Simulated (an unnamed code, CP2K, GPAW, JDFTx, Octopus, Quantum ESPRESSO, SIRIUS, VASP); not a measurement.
ZnO: programs and potentials compared

```
Zn O
1.0
     3.24931    0.00000    0.00000
    -1.62465    2.81398    0.00000
     0.00000    0.00000    5.20571
Zn O
2 2
Cartesian
  1.6247 0.9380 0.0000
  0.0000 1.8760 2.6029
  0.0000 1.8760 4.5759
  1.6247 0.9380 1.9730
```

Alike in all runs: task single point; functional PBEsol; k mesh 9 × 9 × 5; occupations fermi-dirac, width 0.05 eV; no spin polarisation; no spin-orbit coupling. Pressure is positive in compression and, in plane waves, holds the error of the finite cutoff.

```json
{"program and potentials": "SIRIUS, PseudoDojo 0.4.1 PBEsol standard (scalar relativistic)", "plane-wave cutoff (eV)": "1152", "notes": "13 valence electrons an atom on average", "pressure (GPa)": "-1.98", "largest force (eV/Å)": "0.062"}
{"program and potentials": "GPAW, PAW data sets generated for this functional", "plane-wave cutoff (eV)": "800", "notes": "9 valence electrons an atom on average", "pressure (GPa)": "-1.52", "largest force (eV/Å)": "0.063"}
{"program and potentials": "unnamed code, all-electron LAPW, scalar-relativistic", "plane-wave cutoff (eV)": "-", "notes": "-", "pressure (GPa)": "-1.52", "largest force (eV/Å)": "0.062"}
{"program and potentials": "Octopus, pseudodojo_pbesol (PseudoDojo 0.4, PBEsol)", "plane-wave cutoff (eV)": "-", "notes": "13 valence electrons an atom on average", "pressure (GPa)": "-", "largest force (eV/Å)": "0.062"}
{"program and potentials": "Quantum ESPRESSO, GBRV 1.5 PBEsol", "plane-wave cutoff (eV)": "762", "notes": "13 valence electrons an atom on average", "pressure (GPa)": "-0.93", "largest force (eV/Å)": "0.065"}
{"program and potentials": "JDFTx, PseudoDojo-SR-PBEsol-0.4.1-standard with smoothed tails", "plane-wave cutoff (eV)": "1143", "notes": "13 valence electrons an atom on average", "pressure (GPa)": "-1.97", "largest force (eV/Å)": "0.062"}
{"program and potentials": "CP2K, POTENTIAL_UZH Zn GTH-PBE-q12, O GTH-PBE-q6; TZVP-MOLOPT-PBE-GTH basis", "plane-wave cutoff (eV)": "-", "notes": "atomic basis; potentials made for PBE; 9 valence electrons an atom on average", "pressure (GPa)": "0.36", "largest force (eV/Å)": "-"}
{"program and potentials": "VASP, PBE PAW files O, Zn, 520 eV", "plane-wave cutoff (eV)": "520", "notes": "potentials made for PBE; 9 valence electrons an atom on average", "pressure (GPa)": "-0.49", "largest force (eV/Å)": "0.065"}
```

Force on atom 3 (O), eV/Å:

```json
{"program and potentials": "SIRIUS, PseudoDojo 0.4.1 PBEsol standard (scalar relativistic)", "x": "0.000", "y": "0.000", "z": "0.062"}
{"program and potentials": "GPAW, PAW data sets generated for this functional", "x": "0.000", "y": "0.000", "z": "0.063"}
{"program and potentials": "unnamed code, all-electron LAPW, scalar-relativistic", "x": "0.000", "y": "0.000", "z": "0.062"}
{"program and potentials": "Octopus, pseudodojo_pbesol (PseudoDojo 0.4, PBEsol)", "x": "0.000", "y": "0.000", "z": "0.062"}
{"program and potentials": "Quantum ESPRESSO, GBRV 1.5 PBEsol", "x": "0.000", "y": "0.000", "z": "0.065"}
{"program and potentials": "JDFTx, PseudoDojo-SR-PBEsol-0.4.1-standard with smoothed tails", "x": "0.000", "y": "0.000", "z": "0.062"}
{"program and potentials": "VASP, PBE PAW files O, Zn, 520 eV", "x": "0.000", "y": "0.000", "z": "0.065"}
```

The pressure spans -1.98 (SIRIUS, PseudoDojo 0.4.1 PBEsol standard (scalar relativistic)) to 0.36 GPa (CP2K, POTENTIAL_UZH Zn GTH-PBE-q12, O GTH-PBE-q6; TZVP-MOLOPT-PBE-GTH basis), with all-electron results at -1.52. Rows in atomic bases carry the error of their basis and grid, which can be large.

The functional is the same throughout but for its coding, so the spread measures potentials, basis and numerics; runs on potential files found faulty are left out.

The force on oxygen is nearly independent of the potentials, whereas the pressure is not and even changes sign in the CP2K row. The threefold axis of wurtzite leaves only the polar component of the force, which here stretches the axial Zn–O bond and so calls for a slightly larger internal parameter. All other reported pressures are negative, so in those runs the cell tends to contract.

Pressure is the harder test because it responds to how the compact Zn 3d shell and its overlap with the core are represented, and to a basis that changes with volume. The two PseudoDojo rows, at -1.98 and -1.97 GPa, nearly coincide, which suggests that their offset from the all-electron value comes from the shared potential or the similar cutoff rather than the program. A larger valence space does not by itself ensure agreement: GPAW matches the all-electron pressure with fewer electrons than PseudoDojo or GBRV. A single volume fixes neither the equilibrium lattice constants nor the axial ratio.

How long it took:

|  | SIRIUS | GPAW | unnamed code | Octopus | Quantum ESPRESSO | JDFTx | CP2K | VASP |
| --- | --- | --- | --- | --- | --- | --- | --- | --- |
| wall time | - | - | 22 s | - | - | - | - | - |
| run on | 1 thread | 1 thread | 2 threads | 1 thread | 2 cores (one MPI rank each) | 1 thread | 4 cores (one MPI rank each) | 1 core |
| processor | AMD EPYC 9R45 (Zen 5) | Arm Neoverse V2 | AMD EPYC 7R13 (Zen 3) | Arm Neoverse V2 | Arm Neoverse V2 | Arm Neoverse V1 | Arm Neoverse N1 | AMD EPYC 7R13 (Zen 3) |
| launch command | several commands | `gpaw-setup -f PBEsol O Zn; OMP_NUM_THREADS=1 python run.py` | `dft run input.yaml --threads 2 --pin off --max-ram 8192MiB --backend cpu --events-out ev --progress --plain --runs-dir out` | `OMP_NUM_THREADS=1 octopus > out.log` | several commands | `jdftx -c 1 -i ZnO.in -o ZnO.out` | `OMP_NUM_THREADS=1 mpirun -n 4 cp2k.psmp -i zno_scf.inp -o zno_scf.out` | `mpirun -np 1 vasp_std > vasp.out` |

Each run was timed once on a host shared with other jobs, which can slow it. A run may also have computed things that aren't shown. The unnamed code was a development build. The version of Quantum ESPRESSO was 7.5.
